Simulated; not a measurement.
# AgB2: uniaxial strain along c

An exercise on one series of results from a longer session: the logs are not shown, and one member is left open.

Computed with an electronic-structure code (DFT PBE, scalar-relativistic, plane waves, PAW, unless a step's input says otherwise).

3 further runs of the same task are left out: 3 set aside as unsound or not needed.

**The system as given**

Symmetry: P6/mmm, No. 191, hexagonal system. The conventional cell has a = 3.022 Å, b = 3.022 Å, c = 4.058 Å, α = 90.00°, β = 90.00°, γ = 120.00°. Around Ag (site symmetry 6/mmm) lie 12 B at 2.68 Å and 6 Ag at 3.02 Å. B (site symmetry -6m2) has 3 B at 1.74 Å as nearest neighbours.

As a file:

```cif
data_structure
_symmetry_space_group_name_H-M 'P 1'
_symmetry_Int_Tables_number 1
_cell_length_a 3.0223
_cell_length_b 3.0223
_cell_length_c 4.0580
_cell_angle_alpha 90.000
_cell_angle_beta 90.000
_cell_angle_gamma 120.000
_cell_volume 32.10
loop_
_atom_site_label
_atom_site_type_symbol
_atom_site_fract_x
_atom_site_fract_y
_atom_site_fract_z
_atom_site_occupancy
Ag1 Ag 0.00000 0.00000 0.00000 1
B1 B 0.33333 0.66667 0.50000 1
B2 B 0.66667 0.33333 0.50000 1
```

This cell was relaxed beforehand with the same method: volume 10.70 Å³/atom, gap on the mesh none (metal).

The unstrained cell comes from an earlier run at this level (3 atoms, E(σ→0) -7900.8188 eV, gap none (metal)).

Set-up of the first run:

Contents of input.yaml:

```yaml
crystal:
  lattice:
    - [3.0298571729, 0.0, 0.0]
    - [-1.5149285864, 2.6239332816, 0.0]
    - [0.0, 0.0, 4.0174666511]
  atoms:
    - { symbol: Ag, position: [0.0, 0.0, 0.0] }
    - { symbol: B, position: [0.3333333333, 0.6666666667, 0.5] }
    - { symbol: B, position: [0.6666666667, 0.3333333333, 0.5] }
basis:
  ecutwfc: 420
kpoints:
  mp_grid: { grid: [18, 18, 10] }
hamiltonian:
  xc: pbe
scf:
  occupations: { method: gaussian, width: 0.1 }
output:
  forces: true
  stress: true
  eigenvalues: true
relax:
  adjacent_minimum: "off"
  f_tol: 0.008
  max_steps: 40
  cell: { stress_tol: 0.05, fix: [c, angles] }
```

Steps of the session up to this table: The cell strained by -1.0 %; The cell strained by +1.0 %; At -2.0 %; Strain +2.0 %; At -3.0 %; The cell strained by +3.0 %.

One table of the session follows, with a row left open; its other results are not shown here.

Lengths are those of the vectors of the cell that was run; stresses in GPa:

| strain (%) | ΔE (meV/atom) | a (Å) | b (Å) | c (Å) |
| --- | --- | --- | --- | --- |
| -3.0 | 5.5 | 3.037 | 3.037 | 3.936 |
| -2.0 | 2.3 | 3.031 | 3.031 | 3.977 |
| -1.0 | 0.6 | 3.027 | 3.027 | 4.017 |
| +0.0 | 0.0 | 3.022 | 3.022 | 4.058 |
| +1.0 | 0.6 | 3.018 | 3.018 | 4.099 |
| +2.0 | ? | ? | ? | ? |
| +3.0 | 5.3 | 3.010 | 3.010 | 4.180 |

**Question.** Estimate the row for strain (%) = +2.0.

Worked estimate for «ΔE (meV/atom)». A straight line through the neighbours (1.0, 0.6) and (3.0, 5.3) gives 0.6 + (5.3 − 0.6) × (2.0 − 1.0) / (3.0 − 1.0) = 3.0; a parabola fitted to 3 rows on both sides gives 2.4.

**Answer.** ΔE (meV/atom): 2.4; a (Å): 3.014; b (Å): 3.014; c (Å): 4.139. In «ΔE (meV/atom)» the line misses by +0.6 and the parabola by 0.0.

ΔE is over the unstrained cell. Stress in GPa, positive in compression, on the Cartesian axes of the input. 

Caveats from the session: Warnings in the runs' records: symmetry narrowed by cell relaxation.

Wall times with 3 atoms in the input: PBE single point, 7.2 s; PBE cell relaxation (7 runs), 48 to 76 s each. They ran on one thread of Intel Xeon at 2.5 GHz (Skylake/Cascade Lake), where recorded. The times give a sense of scale, and aren't a controlled comparison. Some hosts were shared with other jobs. The program was a development build.
